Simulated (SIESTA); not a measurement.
Wanted: the native input for a SIESTA 5.4.2 run.

```yaml
Task: band structure
Functional: BLYP
Potentials_or_basis: PseudoDojo 0.4 standard (PBE files)
Basis: DZP (energy shift 0.003 Ry; two zetas on semicore shells)
Grid_cutoff: 800 Ry
Energy_shift: 0.003 Ry
k_mesh: 9 × 9 × 9
Occupations: fermi-dirac, width 0.05 eV
Spin: no spin polarisation
```

Crystal: BeSe.

```
Se Be
1.0
     0.00000    2.53500    2.53500
     2.53500    0.00000    2.53500
     2.53500    2.53500    0.00000
Se Be
1 1
Direct
  0.75000 0.75000 0.75000
  0.00000 0.00000 0.00000
```

The input as run:

BeSe.fdf

```
SystemName                      BeSe
SystemLabel                     BeSe
NumberOfSpecies                 2
NumberOfAtoms                   2
%block ChemicalSpeciesLabel
  1  34 Se
  2   4 Be
%endblock ChemicalSpeciesLabel

LatticeConstant                 1.0 Ang
%block LatticeVectors
     0.0000000000     2.5350000000     2.5350000000
     2.5350000000     0.0000000000     2.5350000000
     2.5350000000     2.5350000000     0.0000000000
%endblock LatticeVectors
AtomicCoordinatesFormat         Fractional
%block AtomicCoordinatesAndAtomicSpecies
     0.7500000000     0.7500000000     0.7500000000  1  Se
     0.0000000000     0.0000000000     0.0000000000  2  Be
%endblock AtomicCoordinatesAndAtomicSpecies

%block kgrid.MonkhorstPack
    9   0   0  0.0
    0   9   0  0.0
    0   0   9  0.0
%endblock kgrid.MonkhorstPack
XC.Functional                   GGA
XC.Authors                      BLYP
PAO.BasisSize                   DZP
PAO.EnergyShift                 0.003 Ry
Mesh.Cutoff                     800 Ry
OccupationFunction              FD
ElectronicTemperature           0.05 eV
MaxSCFIterations                120
SCF.MustConverge                false
SCF.Mixer.Method                Pulay
SCF.Mixer.Weight                0.25
SCF.Mixer.History               8
SCF.DM.Tolerance                5.0e-05
SCF.H.Tolerance                 1.0e-03 eV
WriteForces                     true
Charge.Mulliken                 end
BandLinesScale                  ReciprocalLatticeVectors
%block BandLines
    1    0.000000   0.000000   0.000000  \Gamma
   12    0.500000   0.000000   0.500000  X
    6    0.500000   0.250000   0.750000  W
    4    0.375000   0.375000   0.750000  K
   13    0.000000   0.000000   0.000000  \Gamma
   11    0.500000   0.500000   0.500000  L
    8    0.625000   0.250000   0.625000  U
    4    0.500000   0.250000   0.750000  W
    9    0.500000   0.500000   0.500000  L
    8    0.375000   0.375000   0.750000  K
    1    0.625000   0.250000   0.625000  U
    4    0.500000   0.000000   0.500000  X
%endblock BandLines
%block PAO.PolarizationScheme
  Be non-perturbative
%endblock PAO.PolarizationScheme
%block PAO.Basis
  Se 4
  n=4 0 2
    5.139 0.000
  n=4 1 2
    6.708 0.000
  n=3 2 2
    2.662 0.000
  n=4 2 1
    6.708
  Be 3
  n=1 0 2
    2.109 0.000
  n=2 0 2
    8.686 0.000
  n=2 1 1
    8.686
%endblock PAO.Basis
```

Potentials or basis: PseudoDojo 0.4 standard (PBE files), DZP (energy shift 0.003 Ry; two zetas on semicore shells).

The run is started by

```bash
$ siesta BeSe.fdf > BeSe.out 2>&1
```

It gave:

The pressure is 7.2 GPa. The band gap on the k mesh is 3.21 eV, indirect (least direct gap 5.34 eV). The band gap along the path is 3.15 eV, indirect (least direct gap 5.25 eV).

Caveat: short orbitals over semicore shells can move pressures by several GPa; the potentials were made for another functional, which shifts forces and pressure; the basis of atomic orbitals isn't converged, which shifts pressures, moduli and gaps.

Run time: 30 s on 1 thread of AMD EPYC 7R43 64-Core Processor (Zen 3) (shared host), peak memory 0.27 GiB.
